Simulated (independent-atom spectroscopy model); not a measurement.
# CdSe₂O₅: microprobe k-ratios

Material: CdSe₂O₅, density 4.884 g/cm³ (from a cell in the Crystallography Open Database). k-ratios are calculated against notional pure-element standards by Monte Carlo with 8000 tracks; absorption is included, secondary fluorescence is not, and H to Be give no line. Absorption of lines under 1 keV comes from tables that are poor there, so their k-ratios are uncertain by tens of per cent; lines near an edge of the matrix are ill-defined too.

Beam 10 keV at normal incidence, take-off angle 40°.

```
 line  mass share (%)  k-ratio  k / mass fraction  escaping fraction  mean depth (nm)
Cd Lα            32.1    0.277               0.86               0.93              160
Se Lα            45.1    0.368               0.82               0.76              190
 O Kα            22.8    0.120               0.53               0.33              200
```

Run: 0.36 s of CPU time on 1 thread of Intel(R) Xeon(R) Processor @ 2.60GHz (shared host), peak memory 0.87 GiB. The time includes the standards where they had not yet been cached.
